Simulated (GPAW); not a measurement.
# EuS (P1) in GPAW: single point with PBE

Aim: the single point of EuS with PBE.

All numbers are computed with GPAW 26.7.0; they aren't measurements. Logs are shortened: lines on timing, memory, paths and dates and some standing lists are left out, and cuts for length are marked. The log counts tension as positive stress, the text compression.

## (1) The cell of the first run

The typed cell holds 2 atoms: a = 4.212 Å, b = 4.212 Å, c = 4.212 Å, α = 60.00°, β = 60.00°, γ = 60.00°.

## (2) Single point, PBE, collinear spin, ferromagnetic start (atoms moved at random, drawn with an rms of 0.05 Å)

Input file run.py:

```python
from ase.dft.bandgap import bandgap
from ase.io import read, write
from ase.units import GPa
from gpaw import GPAW, PW

atoms = read('POSCAR')
atoms.set_initial_magnetic_moments([7.0, 0.0])

calc = GPAW(mode=PW(800),
            xc='PBE',
            kpts={'size': (8, 8, 8), 'gamma': True},
            occupations={'name': 'fermi-dirac', 'width': 0.05},
            nbands=25,
            convergence={'density': 1e-05, 'energy': 1e-05},
            maxiter=150,
            txt='gpaw.txt')
atoms.calc = calc
energy = atoms.get_potential_energy()
forces = atoms.get_forces()
stress = atoms.get_stress()
calc.write('gs.gpw')
write('result.traj', atoms)
print(f'Energy: {energy:.6f} eV')
print('Forces (eV/A):')
print(forces.round(4))
print('Stress (GPa):', (stress / GPa).round(3))
print('Moments:', calc.get_magnetic_moments().round(3))
print('Fermi level:', round(calc.get_fermi_level(), 4), 'eV')
print(f'Gap: {bandgap(calc)[0]:.4f} eV, direct: {bandgap(calc, direct=True)[0]:.4f} eV')
```

Input file POSCAR:

```
EuS
1.0
    0.0000000000      2.9785000000      2.9785000000
    2.9785000000      0.0000000000      2.9785000000
    2.9785000000      2.9785000000      0.0000000000
Eu S
1 1
Direct
    0.0063140000      0.0007660000      0.0036810000
    0.5093810000      0.4883540000      0.5050720000
```

Potentials or basis: GPAW PAW data sets (gpaw-data 1.2.1), pw.

Run with:

```
OMP_NUM_THREADS=1 python run.py
```

gpaw.txt:

```text
__  _  _
 | _ |_)|_||  |
 |__||  | ||/\| - 26.7.0

Input parameters:
  mode=PW(ecut=800.0),
  convergence={'density': 1e-05, 'energy': 1e-05},
  kpts=MonkhorstPack(size=(8, 8, 8), gamma=True),
  maxiter=150,
  nbands=25,
  occupations=Occupations(name='fermi-dirac', width=0.05),
  xc=XC(name='PBE')

Diagonalizing LCAO Hamiltonian
Converting LCAO to pw mode

                S

       Eu

Atoms  # Å, Bohr magnetons
|   | symbol |        x |        y |        z |    initial magnetic moments |
|---|--------|----------|----------|----------|-----------------------------|
| 0 |     Eu | 0.013245 | 0.029770 | 0.021088 | ( 0.0000,  0.0000,  7.0000) |
| 1 |      S | 2.958919 | 3.021548 | 2.971754 | ( 0.0000,  0.0000,  0.0000) |

Unit cell  # Å
| periodic |        x |        y |        z |  lengths |    angles |
|----------|----------|----------|----------|----------|-----------|
|      yes | 0.000000 | 2.978500 | 2.978500 | 4.212235 | 60.000000 |
|      yes | 2.978500 | 0.000000 | 2.978500 | 4.212235 | 60.000000 |
|      yes | 2.978500 | 2.978500 | 0.000000 | 4.212235 | 60.000000 |

Number of symmetries: 1
Symmetry operations  # r_c * U_cc + t_c -> r_c
|   | kind |            matrix            |
|---|------|------------------------------|
| 0 |  E   |  1, 0, 0,  0, 1, 0,  0, 0, 1 |

BZ-sampling:
  Number of BZ points: 512
  Number of IBZ points: 260

  Monkhorst-Pack size: [8, 8, 8]
  Monkhorst-Pack shift: [0.0625, 0.0625, 0.0625]

K-points  # in reciprocal-cell coordinates
|     |                                coordinates |     weight |
|-----|--------------------------------------------|------------|
|   0 | (  0.00000000,   0.00000000,   0.00000000) | 0.00195312 |
|   1 | (  0.00000000,   0.00000000,   0.12500000) | 0.00390625 |
|   2 | (  0.00000000,   0.00000000,   0.25000000) | 0.00390625 |
|   3 | (  0.00000000,   0.00000000,   0.37500000) | 0.00390625 |
|   4 | (  0.00000000,   0.00000000,   0.50000000) | 0.00195312 |
|   5 | (  0.00000000,   0.12500000,  -0.37500000) | 0.00390625 |
|   6 | (  0.00000000,   0.12500000,  -0.25000000) | 0.00390625 |
|   7 | (  0.00000000,   0.12500000,  -0.12500000) | 0.00390625 |
|   8 | (  0.00000000,   0.12500000,   0.00000000) | 0.00390625 |
|   9 | (  0.00000000,   0.12500000,   0.12500000) | 0.00390625 |
| ... |                                            |            |
| 259 | (  0.50000000,   0.50000000,   0.50000000) | 0.00195312 |

Plane wave coefficients: 2733
Cutoff: 800.0 eV

Spin-components: 2 (collinear spins)
Bands:           25
Projectors:      13
Spin-degeneracy: 1
Datatype:        complex128

Parallelization:
  kpt:    1
  domain: 1
  band:   1

Density:
  Valence electrons: 23.0
  Components: 2
  Grid points: [28 28 28]
  Charge: 0.0  # |e|

Potential:
  Grid points: [28 28 28]

species:
  Eu:
    name:    Europium
    Z:       63.0
    valence: 17
    core:    46
    charge:  0.0  # [|e|]
    compensation charges:
      type: gauss
      rc: 0.35  # [Å]
      lmax: 2
    cutoffs:
      filter: 1.17  # [Å]
      core: 1.91  # [Å]
    projectors
    | kind |    occ | energy [eV] | rcut [Å] |
    |------|--------|-------------|----------|
    |   5s |  2.000 |     -44.666 |    1.164 |
    |   6s |  2.000 |      -3.623 |    1.164 |
    |   5p |  6.000 |     -23.775 |    1.164 |
    |   6p |  0.000 |      -1.197 |    1.164 |
    |   5d |  0.000 |      -1.557 |    1.164 |
    |   4f |  7.000 |      -2.712 |    1.164 |
    |    d |        |      25.654 |    1.164 |
    |    f |        |      24.500 |    1.164 |

    Using partial waves for Eu as LCAO basis

  S:
    name:    Sulfur
    Z:       16.0
    valence: 6
    core:    10
    charge:  0.0  # [|e|]
    compensation charges:
      type: gauss
      rc: 0.24  # [Å]
      lmax: 2
    cutoffs:
      filter: 1.77  # [Å]
      core: 1.66  # [Å]
    projectors
    | kind |    occ | energy [eV] | rcut [Å] |
    |------|--------|-------------|----------|
    |   3s |  2.000 |     -17.254 |    0.974 |
    |   3p |  4.000 |      -7.008 |    0.979 |
    |    s |        |       9.957 |    0.974 |
    |    p |        |      20.203 |    0.979 |
    |    d |        |       0.000 |    0.900 |

    Using partial waves for S as LCAO basis

Reference energy: -305938.431509  # eV

eigensolver:
  PPCG
  Converge bands: occupied
  niter=2

density mixing:
  MSR1-Mixer
  Pratt-step length: 0.05
  Maximum mixing coefficient: 0.75
  Old densities: 10
  SVD Regularization: 0.005
  Good broyden scale: 1.0
  Trust region scale: 1.0
  Backstep threshold: 4.0
  History deletion threshold: 6.0
  Fourier metric: weight=20.0, sigma=0.015

occupation numbers:
  Fermi-Dirac:
    width: 0.0500  # eV

poisson solver:
  ecut: 6400.0  # eV

xc functional:
  name: PBE with 2 nearest neighbor stencil

convergence criteria:
- Maximum integral of absolute [dens]ity change: 1e-05 electrons / valence electron
- Maximum [total energy] change in last 3 cyles: 1e-05 eV / valence electron
- Maximum integral of absolute [eigenst]ate change: 4e-08 eV^2 / valence electron
maximum number of iterations: 150

SCF iterations
|iter     | |      energy | eigst |  dens |  magmom |
|---------|-|-------------|-------|-------|---------|
|iter:   1| |  -19.352042 | -0.47 |       |  +7.0100|
|iter:   2| |  -18.594245 | -1.61 | -0.84 |  +6.9676|
|iter:   3| |  -18.442279 | -2.36 | -1.16 |  +6.9563|
|iter:   4| |  -18.364810 | -1.90 | -1.30 |  +6.9452|
|iter:   5| |  -18.359405 | -3.60 | -1.38 |  +6.9395|
|iter:   6| |  -18.340766 | -2.74 | -1.48 |  +6.9348|
|iter:   7| |  -18.354742 | -2.75 | -1.85 |  +6.9602|
|iter:   8| |  -18.346288 | -3.50 | -1.79 |  +6.9823|
|iter:   9| |  -18.344728 | -3.70 | -2.15 |  +6.9929|
|iter:  10| |  -18.344805 | -5.17 | -2.79 |  +6.9891|
|iter:  11| |  -18.344891c| -5.67 | -3.07 |  +6.9828|
|iter:  12| |  -18.344914c| -6.76 | -3.87 |  +6.9819|
|iter:  13| |  -18.344915c| -7.80c| -4.44 |  +6.9818|
|iter:  14| |  -18.344915c| -8.03c| -4.86 |  +6.9817|
|iter:  15| |  -18.344915c| -8.68c| -5.35c|  +6.9817|

Converged in 15 steps
Energy contributions relative to reference atoms: (reference = -305938.431509)

Energy contributions:
  Kinetic:          15.392535
  Coulomb:         -14.795788
  Zero:              0.148135
  External:          0.000000
  Xc:              -19.084745
  Entropy:          -0.010103
  Spinorbit:         0.000000
  ----------------------------
  Free energy:     -18.349967
  Extrapolated:    -18.344915

dipole moment: (-32.700556, -32.288733, -32.507112)  # |e|*Ang

Total magnetic moment: (0.000000, 0.000000, 6.981678)

Local magnetic moments
|        x |        y |         z |
|----------|----------|-----------|
| 0.000000 | 0.000000 |  6.614749 |  # Eu   0
| 0.000000 | 0.000000 | -0.058215 |  # S    1

Fermi level: 8.068
Eigenvalues  # (at kpt = [0.000, 0.000, 0.000])
| band index |      eig [eV] | occ [0-1] |      eig [eV] | occ [0-1] |
|------------|---------------|-----------|---------------|-----------|
|          0 |       -33.408 |     1.000 |       -30.320 |     1.000 |
|        ... |               |           |               |           |
|          2 |       -12.125 |     1.000 |        -9.821 |     1.000 |
|          3 |       -12.125 |     1.000 |        -9.821 |     1.000 |
|          4 |        -5.429 |     1.000 |        -5.420 |     1.000 |
|          5 |         5.283 |     1.000 |         5.432 |     1.000 |
|          6 |         5.284 |     1.000 |         5.432 |     1.000 |
|          7 |         5.284 |     1.000 |         5.432 |     1.000 |
[... 8 lines left out ...]
|         16 |         9.149 |     0.000 |        12.538 |     0.000 |
|         17 |         9.155 |     0.000 |        12.538 |     0.000 |
|        ... |               |           |               |           |
|         24 |        20.568 |     0.000 |        21.309 |     0.000 |

No gap
No difference between direct/indirect transitions

Forces  # eV/Ang
|        x |        y |        z |
|----------|----------|----------|
| -0.09645 |  0.03885 | -0.08167 |  # Eu   0
|  0.09640 | -0.03883 |  0.08163 |  # S    1

Stress tensor  # eV/Ang^3
|         x |         y |         z |
|-----------|-----------|-----------|
|  0.014639 | -0.000027 |  0.000057 |
| -0.000027 |  0.014991 | -0.000023 |
|  0.000057 | -0.000023 |  0.014757 |

# Writing to gs.gpw (mode='')
```

stdout:

```text
Energy: -18.344915 eV
Forces (eV/A):
[[-0.0964  0.0389 -0.0817]
 [ 0.0964 -0.0388  0.0816]]
Stress (GPa): [ 2.345  2.402  2.364 -0.004  0.009 -0.004]
Moments: [ 6.615 -0.058]
Fermi level: 8.0676 eV
Gap: 0.0000 eV, direct: 0.0000 eV
```

It took 18 min on 1 thread of Arm Neoverse V1, shared host; peak memory 0.98 GiB.

What came out:

- Free energy: -18.3500 eV
- Pressure: -2.4 GPa
- Largest force: 0.132 eV/Å
- Band gap on the k mesh: none (metal or under the smearing width)
- Net moment: 6.98 μB per cell
- Site moments: Eu +6.61; S -0.06 μB

Forces in eV/Å, atoms in the order of the input:
```
Eu  -0.096  0.039 -0.082
S    0.096 -0.039  0.082
```

Caveat: one-centre terms of the f shell are cut off; spin-orbit coupling is left out, which moves the levels of the heavy elements; a cell with one magnetic atom can't hold antiferromagnetic order, which such compounds often take; without U or exact exchange the f levels are misplaced, which can close gaps and shift moments and volumes. The state reached can hang on the start; a lower one may exist.
